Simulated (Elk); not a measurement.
# Zr in Elk: single point with PBE

Aim: the single point of Zr with PBE.

Program: Elk 11.2.3 (patched build). These are calculated values, not measurements. Logs are shortened: lines on timing, memory, paths and dates and some standing lists are left out, and cuts for length are marked.

### Step 1. The cell of the first run

The cell holds a slab with vacuum, 5 atoms: a = 3.189 Å, b = 3.189 Å, c = 24.020 Å, α = 90.00°, β = 90.00°, γ = 90.00°.

### Step 2. Single point, PBE (the (1 0 0) slab of Zr, cut from the database cell, not relaxed)

Contents of elk.in:

```
tasks
  0
  33
  43
  53

xctype
  20

rgkmax
  8.0

gmaxvr
  14.0

lmaxapw
  9

lmaxo
  8

nrmtscf
  1.5

nempty
  8

epspot
  1e-06

epsengy
  1e-05

maxscl
  120

stype
  3

swidth
  0.001837466

tforce
  .true.

plot3d
  0 0 0
  1 0 0
  0 1 0
  0 0 1
  12 12 86

tshift
  .false.

sppath
  './'

avec
  6.02643408946 0.00000000000 0.00000000000
  0.00000000000 6.02643408946 0.00000000000
  0.00000000000 0.00000000000 45.39122151351

atoms
  1
  'Zr.in'
  5
  0.5000000000 0.5000000000 0.3122398002   0.000 0.000 0.000
  0.0000000000 0.0000000000 0.4061199001   0.000 0.000 0.000
  0.5000000000 0.5000000000 0.5000000000   0.000 0.000 0.000
  0.0000000000 0.0000000000 0.5938800999   0.000 0.000 0.000
  0.5000000000 0.5000000000 0.6877601998   0.000 0.000 0.000

ngridk
  6 6 1
```

Contents of Zr.in:

```
 'Zr'                                       : spsymb
 'zirconium'                                : spname
  -40.0000                                  : spzn
   166291.1793                              : spmass
  0.316228E-06    2.6000    45.9575    600    : rminsp, rmt, rmaxsp, nrmt
  14                                        : nstsp
   1   0   1   2.00000  T                   : nsp, lsp, ksp, occsp, spcore
   2   0   1   2.00000  T
   2   1   1   2.00000  T
   2   1   2   4.00000  T
   3   0   1   2.00000  T
   3   1   1   2.00000  T
   3   1   2   4.00000  T
   3   2   2   4.00000  T
   3   2   3   6.00000  T
   4   0   1   2.00000  F
   4   1   1   2.00000  F
   4   1   2   4.00000  F
   4   2   2   2.00000  F
   5   0   1   2.00000  F
   1                                        : apword
    0.1500   0  F                           : apwe0, apwdm, apwve
   0                                        : nlx
   5                                        : nlorb
   0   2                                    : lorbl, lorbord
    0.1500   0  F                           : lorbe0, lorbdm, lorbve
    0.1500   1  F
   1   2                                    : lorbl, lorbord
    0.1500   0  F                           : lorbe0, lorbdm, lorbve
    0.1500   1  F
   2   2                                    : lorbl, lorbord
    0.1500   0  F                           : lorbe0, lorbdm, lorbve
    0.1500   1  F
   0   2                                    : lorbl, lorbord
    0.1500   0  F                           : lorbe0, lorbdm, lorbve
   -2.0002   0  T
   1   2                                    : lorbl, lorbord
    0.1500   0  F                           : lorbe0, lorbdm, lorbve
   -1.1708   0  T
```

Potentials or basis: APW+lo.

Started as:

```sh
$ OMP_NUM_THREADS=8 elk
```

INFO.OUT:

```text
┌─────────────────────────┐
│ Elk code version 11.2.3 │
└─────────────────────────┘

All units are atomic (Hartree, Bohr, etc.)

┌─────────────────────────────────────────────────┐
│ Ground-state run starting from atomic densities │
└─────────────────────────────────────────────────┘

Lattice vectors :
   6.026434089       0.000000000       0.000000000
   0.000000000       6.026434089       0.000000000
   0.000000000       0.000000000       45.39122151

Reciprocal lattice vectors :
   1.042604169       0.000000000       0.000000000
   0.000000000       1.042604169       0.000000000
   0.000000000       0.000000000      0.1384229174

Unit cell volume      :    1648.514199
Brillouin zone volume :   0.1504689578

Muffin-tin inner radius fraction :   0.1000000000E-01

Nuclei treated as point charges

Species : 1 (Zr)
 parameters loaded from : Zr.in
 name : zirconium
 nuclear charge    :   -40.00000000
 electronic charge :    40.00000000
 atomic mass :    166291.1793
 muffin-tin radius :    2.600000000
 number of radial points in muffin-tin :    897
 inner part over the whole radius :   0.9947731058E-02
 number on inner part of muffin-tin    :    644
 approximate nuclear radius :   0.8202877663E-04
 number of mesh points to nuclear radius :    328
 atomic positions (lattice), magnetic fields (Cartesian) :
  1 :   0.50000000  0.50000000  0.31223980    0.00000000  0.00000000  0.00000000
  2 :   0.00000000  0.00000000  0.40611990    0.00000000  0.00000000  0.00000000
  3 :   0.50000000  0.50000000  0.50000000    0.00000000  0.00000000  0.00000000
  4 :   0.00000000  0.00000000 -0.40611990    0.00000000  0.00000000  0.00000000
  5 :   0.50000000  0.50000000 -0.31223980    0.00000000  0.00000000  0.00000000

Total number of atoms per unit cell :    5
Total muffin-tin volume :    368.1108832
 ratio of muffin-tin to unit cell volume :   0.2232985820

Spin treatment :
 spin-unpolarised

Number of Bravais lattice symmetries :   16
Number of crystal symmetries         :   16
Crystal has inversion symmetry
Real symmetric eigensolver will be used

k-point grid :      6     6     1
k-point offset :    0.000000000       0.000000000       0.000000000
k-point set is reduced with full crystal symmetry group
Total number of k-points :       10

Muffin-tin radius times maximum |G+k| :    8.000000000
 using average radius
Maximum |G+k| for APW functions       :    3.076923077
Maximum (1/2)|G+k|²                   :    4.733727811
Maximum |G| for potential and density :    14.00000000
Constant for pseudocharge density :    9
 order of it for each species :   16
 order of it for pair densities of each species (exact exchange by exxq0 0: 18) :   13
Radial integration step length :    1

G-vector grid sizes :     27    27   210
Number of G-vectors :    76379

Maximum angular momentum used for
 APW functions            :    9
 outer part of muffin-tin :    8
 inner part of muffin-tin :    2

Total nuclear charge    :   -200.0000000
Total core charge       :    140.0000000
Total valence charge    :    60.00000000
Total excess charge     :    0.000000000
Total electronic charge :    200.0000000

Effective Wigner radius, rₛ :    1.253116252

Number of empty states         :     40
Total number of valence states :     71
Total number of core states    :    140

Third-order local-orbitals added for an l without core states : T
Total number of local-orbitals :     65

Exchange-correlation functional :     20     0     0
 Perdew-Burke-Ernzerhof, Phys. Rev. Lett. 77, 3865 (1996)
 gradient requirement :    1
 generalised gradient approximation (GGA)
[... 18 lines left out ...]

Energies :
 Fermi                       :    -0.41694308261693E-01
 sum of occupied eigenvalues :     -10724.844626054
 electron kinetic            :      18577.939378341
 core electron kinetic       :      18252.449811375
 Coulomb                     :     -36014.480264847
 Coulomb potential           :     -28378.541367678
 nuclear-nuclear             :      5489.2953380717
 electron-nuclear            :     -54652.229542367
 Madelung                    :     -21825.209581008
 xc potential                :     -924.24263671718
 exchange                    :     -561.28202935960
 correlation                 :     -10.242497618978
 electron entropic           :    -0.21376812183046E-02
 total energy                :     -18008.067551166

Density of states at Fermi energy :    198.1866754
 (states/Hartree/unit cell)

Estimated indirect band gap :   0.1525187256E-02
 from k-point 9 to k-point 7
Estimated direct band gap   :   0.5455541974E-02
 at k-point 7

Charges :
 core                        :    140.0000000
 valence                     :    60.00000000
 interstitial                :    10.45600022
 muffin-tins (core leakage)
  species : 1 (Zr)
   atom 1                    :    37.24413220     (  0.1802952568E-05)
   atom 2                    :    38.36001420     (  0.1864117142E-05)
   atom 3                    :    38.33570697     (  0.1865063606E-05)
   atom 4                    :    38.36001420     (  0.1864117142E-05)
   atom 5                    :    37.24413220     (  0.1802952568E-05)
 total in muffin-tins        :    189.5439998
 total calculated charge     :    200.0000892
 total charge                :    200.0000000
 error                       :   0.8924456600E-04

┌─────────────────┐
│ Loop number : 2 │
└─────────────────┘

Energies :
 Fermi                       :    -0.32076350137202E-01
 sum of occupied eigenvalues :     -10723.143046367
 electron kinetic            :      18576.784501349
 core electron kinetic       :      18249.941638082
 Coulomb                     :     -36015.321250561
 Coulomb potential           :     -28412.647483427
 nuclear-nuclear             :      5489.2953380717
 electron-nuclear            :     -54619.796409820
 Madelung                    :     -21808.997508847
 xc potential                :     -887.28006428828
 exchange                    :     -561.25821165428
 correlation                 :     -10.238837339529
 electron entropic           :    -0.19568682634260E-02
 total energy                :     -18010.035755074

Density of states at Fermi energy :    180.6975954
 (states/Hartree/unit cell)

Estimated indirect band gap :   0.4134519093E-03
 from k-point 1 to k-point 4
Estimated direct band gap   :   0.6145993302E-02
 at k-point 7

Charges :
 core                        :    140.0000000
 valence                     :    60.00000000
 interstitial                :    10.47586903
 muffin-tins (core leakage)
  species : 1 (Zr)
   atom 1                    :    37.40626075     (  0.1797937404E-05)
   atom 2                    :    38.26308344     (  0.1864390981E-05)
   atom 3                    :    38.18544259     (  0.1865146000E-05)
   atom 4                    :    38.26308344     (  0.1864390981E-05)
   atom 5                    :    37.40626075     (  0.1797937404E-05)
 total in muffin-tins        :    189.5241310
 total calculated charge     :    200.0000865
 total charge                :    200.0000000
 error                       :   0.8647904610E-04

RMS change in Kohn-Sham potential (target) :   0.6874719892     (  0.1000000000E-05)
Absolute change in total energy (target)   :    1.968203908     (  0.1000000000E-04)

[... 25 loops left out; their totals and residuals stand in TOTENERGY.OUT and RMSDVS.OUT ...]

┌──────────────────┐
│ Loop number : 28 │
└──────────────────┘

Energies :
 Fermi                       :     0.88602892660038E-01
 sum of occupied eigenvalues :     -10703.256500785
 electron kinetic            :      18594.535830542
 core electron kinetic       :      18252.155540995
 Coulomb                     :     -36018.941844793
 Coulomb potential           :     -28553.012922642
 nuclear-nuclear             :      5489.2953380717
 electron-nuclear            :     -54486.710611262
 Madelung                    :     -21742.435383472
 xc potential                :     -744.77940868559
 exchange                    :     -561.37856886104
 correlation                 :     -10.211222757666
 electron entropic           :    -0.30257507039445E-02
 total energy                :     -17995.998831620

Density of states at Fermi energy :    267.2440773
 (states/Hartree/unit cell)

Estimated indirect band gap :   0.1461297523E-02
 from k-point 6 to k-point 1
Estimated direct band gap   :   0.3349248635E-02
 at k-point 1

Charges :
 core                        :    140.0000000
 valence                     :    60.00000000
 interstitial                :    10.36198823
 muffin-tins (core leakage)
  species : 1 (Zr)
   atom 1                    :    37.87351310     (  0.1714841698E-05)
   atom 2                    :    37.95345979     (  0.1739369146E-05)
   atom 3                    :    37.98406598     (  0.1747420633E-05)
   atom 4                    :    37.95345979     (  0.1739369146E-05)
   atom 5                    :    37.87351310     (  0.1714841698E-05)
 total in muffin-tins        :    189.6380118
 total calculated charge     :    200.0000838
 total charge                :    200.0000000
 error                       :   0.8378276132E-04

RMS change in Kohn-Sham potential (target) :   0.1461312495E-06 (  0.1000000000E-05)
Absolute change in total energy (target)   :   0.7228991308E-05 (  0.1000000000E-04)

Convergence targets achieved

┌──────────────────┐
│ Loop number : 29 │
└──────────────────┘

Energies :
 Fermi                       :     0.88602876874656E-01
 sum of occupied eigenvalues :     -10703.256500609
 electron kinetic            :      18594.535828271
 core electron kinetic       :      18252.155539653
 Coulomb                     :     -36018.941844563
 Coulomb potential           :     -28553.012882246
 nuclear-nuclear             :      5489.2953380717
 electron-nuclear            :     -54486.710651162
 Madelung                    :     -21742.435403440
 xc potential                :     -744.77944663425
 exchange                    :     -561.37856895263
 correlation                 :     -10.211222773442
 electron entropic           :    -0.30257479249149E-02
 total energy                :     -17995.998833766

Density of states at Fermi energy :    267.2437136
 (states/Hartree/unit cell)

Estimated indirect band gap :   0.1461344767E-02
 from k-point 6 to k-point 1
Estimated direct band gap   :   0.3349282688E-02
 at k-point 1

Charges :
 core                        :    140.0000000
 valence                     :    60.00000000
 interstitial                :    10.36198828
 muffin-tins (core leakage)
  species : 1 (Zr)
   atom 1                    :    37.87351297     (  0.1714842035E-05)
   atom 2                    :    37.95345988     (  0.1739367480E-05)
   atom 3                    :    37.98406603     (  0.1747417659E-05)
   atom 4                    :    37.95345988     (  0.1739367480E-05)
   atom 5                    :    37.87351297     (  0.1714842035E-05)
 total in muffin-tins        :    189.6380117
 total calculated charge     :    200.0000838
 total charge                :    200.0000000
 error                       :   0.8378277741E-04

┌──────────────────────────────┐
│ Self-consistent loop stopped │
└──────────────────────────────┘

Wrote STATE.OUT

Warning : forces can be off the total's slope at a low rgkmax or by a GGA

Forces :
 species :    1 (Zr)
  atom :    1
   Hellmann-Feynman          :     0.00000000    0.00000000   -0.31418981
   IBS                       :    -0.00000000   -0.00000000    0.32400910
   total force               :     0.00000000   -0.00000000    0.00981929
   total magnitude           :     0.00981929
  atom :    2
   Hellmann-Feynman          :    -0.00000000    0.00000000    0.01429340
   IBS                       :     0.00000000   -0.00000000   -0.02851561
   total force               :     0.00000000   -0.00000000   -0.01422220
   total magnitude           :     0.01422220
  atom :    3
   Hellmann-Feynman          :     0.00000000    0.00000000    0.00000000
   IBS                       :     0.00000000    0.00000000   -0.00000000
   total force               :     0.00000000    0.00000000   -0.00000000
   total magnitude           :     0.00000000
  atom :    4
   Hellmann-Feynman          :     0.00000000    0.00000000   -0.01429340
   IBS                       :    -0.00000000   -0.00000000    0.02851561
   total force               :    -0.00000000   -0.00000000    0.01422220
   total magnitude           :     0.01422220
  atom :    5
   Hellmann-Feynman          :     0.00000000    0.00000000    0.31418981
   IBS                       :    -0.00000000    0.00000000   -0.32400910
   total force               :     0.00000000    0.00000000   -0.00981929
   total magnitude           :     0.00981929
```

It took 60 s on 8 threads of Arm Neoverse V1, shared host; peak memory 0.68 GiB.

Results:

* Free energy: -489696.0751 eV
* Largest force: 0.731 eV/Å
* Band gap on the k mesh: none (metal or under the smearing width)
* Work function: 3.81 eV
* Density of states at the Fermi level: 9.82 states/eV per cell

Forces on the atoms (eV/Å):
```
Zr   0.000  0.000  0.505
Zr   0.000  0.000 -0.731
Zr   0.000  0.000  0.000
Zr   0.000  0.000  0.731
Zr   0.000  0.000 -0.505
```

Caveat: levels beside a vacuum are less certain in this program; with lmaxo under 10 this program's forces and energies of distorted or low-symmetry cells aren't converged; forces at this basis size can be off by some per cent.
